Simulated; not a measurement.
TiNCl: equation of state with PBEsol

Crystal: TiNCl.

```
Ti Cl N
1.0
     3.25800    0.00000    0.00000
     0.00000    3.93700    0.00000
     0.00000    0.00000    7.80300
Ti Cl N
2 2 2
Direct
  0.50000 0.00000 0.90000
  0.00000 0.50000 0.10000
  0.00000 0.00000 0.67000
  0.50000 0.50000 0.33000
  0.00000 0.00000 0.05000
  0.50000 0.50000 0.95000
```

```
Program             : unnamed code
Task                : equation of state
Functional          : PBEsol
Potentials or basis : all-electron LAPW, scalar-relativistic
Basis error allowed : 0.001 eV/atom
k mesh              : 8 × 7 × 4
Occupations         : fermi-dirac, width 0.05 eV
Spin                : no spin polarisation
```

```yaml
Equilibrium_volume: 16.47 Å³/atom
Bulk_modulus_at_fixed_shape_and_positions: 130 GPa
Pressure_derivative_of_the_bulk_modulus: 4.2
```

Energy against volume, from the lowest point:
```
volume (Å³/atom)  energy (meV/atom)
          15.680              16.20
          16.014               4.94
          16.348               0.00
          16.681               0.75
          17.015               6.63
          17.348              17.12
          17.682              31.77
```

All runs of the series together: 3.8 min on 4 threads of Arm Neoverse V2, on a shared host.

Caveat: the cell was scaled at fixed shape and fractional positions, which overstates the stiffness of a crystal with free parameters, most of all of layers and chains.
